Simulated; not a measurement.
# Li3ClO: the effect of functional

Crystal: Li3ClO.

```
Cl O Li
1.0
     3.90834    0.00000    0.00000
     0.00000    3.90834    0.00000
     0.00000    0.00000    3.90834
Cl O Li
1 1 3
Cartesian
  0.0000 0.0000 0.0000
  1.9542 1.9542 1.9542
  1.9542 1.9542 0.0000
  1.9542 0.0000 1.9542
  0.0000 1.9542 1.9542
```

The cell comes from a database or a generator and needn't be the stable form of this composition.

Alike in all runs:

- Program: an electronic-structure code
- Task: band structure
- Potentials or basis: all-electron LAPW, scalar-relativistic
- Basis error allowed: 0.002 eV/atom
- k mesh: 7 × 7 × 7
- Occupations: fermi-dirac, width 0.05 eV
- Spin: no spin polarisation

Question: One run gave: gap on the mesh 4.63 eV; pressure -2.7 GPa. Which functional did it use?
A. PBEsol
B. r2SCAN
C. LDA

Answer: A.

| functional | cutoff | gap on the mesh (eV) | pressure (GPa) |
| --- | --- | --- | --- |
| PBEsol | 265 eV (chosen from the basis error) | 4.63 | -2.7 |
| LDA | 264 eV (chosen from the basis error) | 4.60 | -5.4 |
| r2SCAN | 265 eV (chosen from the basis error) | 5.52 | -2.4 |

Wall times with 5 atoms in the input: LDA band structure, 2.1 s; PBEsol band structure, 2.2 s; r2SCAN band structure, 2.8 s. They ran on 4 threads of Intel Xeon 6975P-C (Granite Rapids). This isn't a like-for-like benchmark. The hosts were shared with other jobs. The program was a development build.
